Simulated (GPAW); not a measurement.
# TiSi (Amm2) in GPAW: single point with PBEsol

Aim: the single point of TiSi with PBEsol.

Program: GPAW 26.7.0. These are calculated values, not measurements. Logs are shortened: lines on timing, memory, paths and dates and some standing lists are left out, and cuts for length are marked. The log counts tension as positive stress, the text compression.

## Step 1: The structure

Symmetry: Amm2, No. 38, orthorhombic system. Conventional cell: a = 3.799 Å, b = 3.613 Å, c = 4.279 Å, α = 90.00°, β = 90.00°, γ = 90.00°. Ti (site symmetry mm2) has 8 Si at 2.62 to 2.90 Å and 4 Ti at 2.80 Å as nearest neighbours. Si (site symmetry mm2) is surrounded by 8 Ti at 2.62 to 2.90 Å and 4 Si at 2.80 Å.

The cell comes from a database or a generator and needn't be the stable form of this composition.

## Step 2: Single point, PBEsol

run.py reads:

```python
from ase.dft.bandgap import bandgap
from ase.io import read, write
from ase.units import GPa
from gpaw import GPAW, PW, setup_paths

setup_paths.insert(0, '.')

atoms = read('TiSi.cif')

calc = GPAW(mode=PW(400),
            xc='PBEsol',
            kpts={'size': (6, 6, 5), 'gamma': True},
            occupations={'name': 'fermi-dirac', 'width': 0.05},
            nbands=31,
            maxiter=120,
            txt='gpaw.txt')
atoms.calc = calc
energy = atoms.get_potential_energy()
forces = atoms.get_forces()
stress = atoms.get_stress()
calc.write('gs.gpw')
write('result.traj', atoms)
print(f'Energy: {energy:.6f} eV')
print('Forces (eV/A):')
print(forces.round(4))
print('Stress (GPa):', (stress / GPa).round(3))
print('Fermi level:', round(calc.get_fermi_level(), 4), 'eV')
print(f'Gap: {bandgap(calc)[0]:.4f} eV, direct: {bandgap(calc, direct=True)[0]:.4f} eV')
```

TiSi.cif reads:

```cif
data_TiSi
_cell_length_a 3.79894900
_cell_length_b 3.61339400
_cell_length_c 4.27896200
_cell_angle_alpha 90.00000000
_cell_angle_beta 90.00000000
_cell_angle_gamma 90.00000000
_space_group_name_H-M_alt 'Amm2'
_space_group_name_Hall 'A 2 -2'
_space_group_IT_number 38
loop_
_space_group_symop_operation_xyz
'x,y,z'
'-x,-y,z'
'-x,y,z'
'x,-y,z'
'x,y+1/2,z+1/2'
'-x,-y+1/2,z+1/2'
'-x,y+1/2,z+1/2'
'x,-y+1/2,z+1/2'
loop_
_atom_site_label
_atom_site_type_symbol
_atom_site_symmetry_multiplicity
_atom_site_Wyckoff_symbol
_atom_site_fract_x
_atom_site_fract_y
_atom_site_fract_z
_atom_site_occupancy
Ti1 Ti 2 a 0.0000000000 0.5000000000 0.5448360000 1
Si1 Si 2 b 0.5000000000 0.5000000000 0.0566640000 1
```

Potentials or basis: PAW data sets generated in the run's folder for this functional, pw.

Command:

```bash
$ gpaw-setup -f PBEsol Si Ti
$ OMP_NUM_THREADS=1 python run.py
```

gpaw.txt:

```text
__  _  _
 | _ |_)|_||  |
 |__||  | ||/\| - 26.7.0

Input parameters:
  mode=PW(ecut=400.0),
  kpts=MonkhorstPack(size=(6, 6, 5), gamma=True),
  maxiter=120,
  nbands=31,
  occupations=Occupations(name='fermi-dirac', width=0.05),
  xc=XC(name='PBEsol')

Diagonalizing LCAO Hamiltonian
Converting LCAO to pw mode
   .--------.
  /|        |
 * |        |
 |Ti        |
 | | Si     |
 | .--------.
 |/    Si  /
 Ti-------*

Atoms  # Å, Bohr magnetons
|   | symbol |        x |        y |        z |    initial magnetic moments |
|---|--------|----------|----------|----------|-----------------------------|
| 0 |     Ti | 0.000000 | 1.806697 | 2.331333 | ( 0.0000,  0.0000,  0.0000) |
| 1 |     Ti | 0.000000 | 0.000000 | 0.191852 | ( 0.0000,  0.0000,  0.0000) |
| 2 |     Si | 1.899474 | 1.806697 | 0.242463 | ( 0.0000,  0.0000,  0.0000) |
| 3 |     Si | 1.899474 | 0.000000 | 2.381944 | ( 0.0000,  0.0000,  0.0000) |

Unit cell  # Å
| periodic |        x |        y |        z |  lengths |    angles |
|----------|----------|----------|----------|----------|-----------|
|      yes | 3.798949 | 0.000000 | 0.000000 | 3.798949 | 90.000000 |
|      yes | 0.000000 | 3.613394 | 0.000000 | 3.613394 | 90.000000 |
|      yes | 0.000000 | 0.000000 | 4.278962 | 4.278962 | 90.000000 |

Number of symmetries: 4
Symmetry operations  # r_c * U_cc + t_c -> r_c
|   | kind |            matrix            |
|---|------|------------------------------|
| 0 |  E   |  1, 0, 0,  0, 1, 0,  0, 0, 1 |
| 1 |  σ   |  1, 0, 0,  0,-1, 0,  0, 0, 1 |
| 2 |  σ   | -1, 0, 0,  0, 1, 0,  0, 0, 1 |
| 3 |  C2  | -1, 0, 0,  0,-1, 0,  0, 0, 1 |

BZ-sampling:
  Number of BZ points: 180
  Number of IBZ points: 48

  Monkhorst-Pack size: [6, 6, 5]
  Monkhorst-Pack shift: [0.08333333333333333, 0.08333333333333333, 0.0]

K-points  # in reciprocal-cell coordinates
|     |                                coordinates |     weight |
|-----|--------------------------------------------|------------|
|   0 | (  0.00000000,   0.00000000,   0.00000000) | 0.00555556 |
|   1 | (  0.00000000,   0.00000000,   0.20000000) | 0.01111111 |
|   2 | (  0.00000000,   0.00000000,   0.40000000) | 0.01111111 |
|   3 | (  0.00000000,   0.16666667,   0.00000000) | 0.01111111 |
|   4 | (  0.00000000,   0.16666667,   0.20000000) | 0.02222222 |
|   5 | (  0.00000000,   0.16666667,   0.40000000) | 0.02222222 |
|   6 | (  0.00000000,   0.33333333,   0.00000000) | 0.01111111 |
|   7 | (  0.00000000,   0.33333333,   0.20000000) | 0.02222222 |
|   8 | (  0.00000000,   0.33333333,   0.40000000) | 0.02222222 |
|   9 | (  0.00000000,   0.50000000,   0.00000000) | 0.00555556 |
| ... |                                            |            |
|  47 | (  0.50000000,   0.50000000,   0.40000000) | 0.01111111 |

Plane wave coefficients: 1088
Cutoff: 400.0 eV

Spin-components: 1 (collinear spins)
Bands:           31
Projectors:      22
Spin-degeneracy: 2
Datatype:        complex128

Parallelization:
  kpt:    1
  domain: 1
  band:   1

Density:
  Valence electrons: 32.0
  Components: 1
  Grid points: [18 18 20]
  Charge: 0.0  # |e|

Potential:
  Grid points: [18 18 20]

species:
  Ti:
    name:    Titanium
    Z:       22.0
    valence: 12
    core:    10
    charge:  0.0  # [|e|]
    compensation charges:
      type: gauss
      rc: 0.38  # [Å]
      lmax: 2
    cutoffs:
      filter: 2.23  # [Å]
      core: 1.02  # [Å]
    projectors
    | kind |    occ | energy [eV] | rcut [Å] |
    |------|--------|-------------|----------|
    |   3s |  2.000 |     -62.441 |    1.270 |
    |   4s |  2.000 |      -4.477 |    1.270 |
    |   3p |  6.000 |     -38.776 |    1.058 |
    |   4p |  0.000 |      -1.449 |    1.058 |
    |   3d |  2.000 |      -4.275 |    1.058 |
    |    d |        |      22.937 |    1.058 |

    Using partial waves for Ti as LCAO basis

  Si:
    name:    Silicon
    Z:       14.0
    valence: 4
    core:    10
    charge:  0.0  # [|e|]
    compensation charges:
      type: gauss
      rc: 0.33  # [Å]
      lmax: 2
    cutoffs:
      filter: 1.86  # [Å]
      core: 2.06  # [Å]
    projectors
    | kind |    occ | energy [eV] | rcut [Å] |
    |------|--------|-------------|----------|
    |   3s |  2.000 |     -10.768 |    1.058 |
    |   3p |  2.000 |      -4.057 |    1.058 |
    |    s |        |      16.444 |    1.058 |
    |    p |        |      23.155 |    1.058 |
    |    d |        |       0.000 |    1.058 |

    Using partial waves for Si as LCAO basis

Reference energy: -62138.888716  # eV

eigensolver:
  PPCG
  Converge bands: occupied
  niter=2

density mixing:
  MSR1-Mixer
  Pratt-step length: 0.05
  Maximum mixing coefficient: 0.75
  Old densities: 10
  SVD Regularization: 0.005
  Good broyden scale: 1.0
  Trust region scale: 1.0
  Backstep threshold: 4.0
  History deletion threshold: 6.0
  Fourier metric: weight=20.0, sigma=0.015

occupation numbers:
  Fermi-Dirac:
    width: 0.0500  # eV

poisson solver:
  ecut: 3200.0  # eV

xc functional:
  name: PBEsol with 2 nearest neighbor stencil

convergence criteria:
- Maximum [total energy] change in last 3 cyles: 0.0005 eV / valence electron
- Maximum integral of absolute [dens]ity change: 0.0001 electrons / valence electron
- Maximum integral of absolute [eigenst]ate change: 4e-08 eV^2 / valence electron
maximum number of iterations: 120

SCF iterations
|iter     | |      energy | eigst |  dens |
|---------|-|-------------|-------|-------|
|iter:   1| |  -28.444860 | +0.19 |       |
|iter:   2| |  -28.379632 | -1.92 | -1.23 |
|iter:   3| |  -28.104625 | -1.73 | -1.26 |
|iter:   4| |  -28.111907 | -3.17 | -1.88 |
|iter:   5| |  -28.116406c| -3.43 | -2.26 |
|iter:   6| |  -28.113541c| -3.94 | -2.38 |
|iter:   7| |  -28.113550c| -5.59 | -3.31 |
|iter:   8| |  -28.113528c| -6.36 | -3.37 |
|iter:   9| |  -28.113530c| -7.09 | -3.85 |
|iter:  10| |  -28.113530c| -7.77c| -4.75c|

Converged in 10 steps
Energy contributions relative to reference atoms: (reference = -62138.888716)

Energy contributions:
  Kinetic:          21.042096
  Coulomb:         -17.120123
  Zero:              0.107554
  External:          0.000000
  Xc:              -32.131333
  Entropy:          -0.023449
  Spinorbit:         0.000000
  ----------------------------
  Free energy:     -28.125255
  Extrapolated:    -28.113530

dipole moment: (-24.205289, -19.379289, -17.267592)  # |e|*Ang

Fermi level: 9.639
Eigenvalues  # (at kpt = [0.000, 0.000, 0.000])
| band index |      eig [eV] | occ [0-2] |
|------------|---------------|-----------|
|          0 |       -46.776 |     2.000 |
|        ... |               |           |
|         10 |         5.898 |     2.000 |
|         11 |         7.311 |     2.000 |
|         12 |         8.104 |     2.000 |
|         13 |         8.348 |     2.000 |
|         14 |         8.406 |     2.000 |
|         15 |         8.626 |     2.000 |
[... 8 lines left out ...]
|         24 |        14.845 |     0.000 |
|         25 |        15.693 |     0.000 |
|        ... |               |           |
|         30 |        22.074 |     0.000 |

No gap
No difference between direct/indirect transitions

Forces  # eV/Ang
|       x |       y |        z |
|---------|---------|----------|
| 0.00000 | 0.00000 |  0.03698 |  # Ti   0
| 0.00000 | 0.00000 |  0.03700 |  # Ti   1
| 0.00000 | 0.00000 | -0.03747 |  # Si   2
| 0.00000 | 0.00000 | -0.03748 |  # Si   3

Stress tensor  # eV/Ang^3
|        x |        y |        z |
|----------|----------|----------|
| 0.030935 | 0.000000 | 0.000000 |
| 0.000000 | 0.031159 | 0.000000 |
| 0.000000 | 0.000000 | 0.028125 |

# Writing to gs.gpw (mode='')
```

stdout:

```text
Energy: -28.113530 eV
Forces (eV/A):
[[ 0.      0.      0.037 ]
 [ 0.      0.      0.037 ]
 [ 0.      0.     -0.0375]
 [ 0.      0.     -0.0375]]
Stress (GPa): [4.956 4.992 4.506 0.    0.    0.   ]
Fermi level: 9.639 eV
Gap: 0.0000 eV, direct: 0.0000 eV
```

Run time: 38 s. Hardware: 1 thread of Arm Neoverse V1, shared host; peak memory 0.17 GiB.

The run converged, but some of its settings lie outside the range that counts as converged, so its numbers aren't taken as properties of the crystal.

What came out:

```yaml
Free_energy: -28.1253 eV
Pressure: -4.8 GPa
Largest_force: 0.037 eV/Å
Band_gap_on_the_k_mesh: none (metal or under the smearing width)
```

Caveat: the cutoff is short for stress and forces, so pressures can be off by a GPa or more.
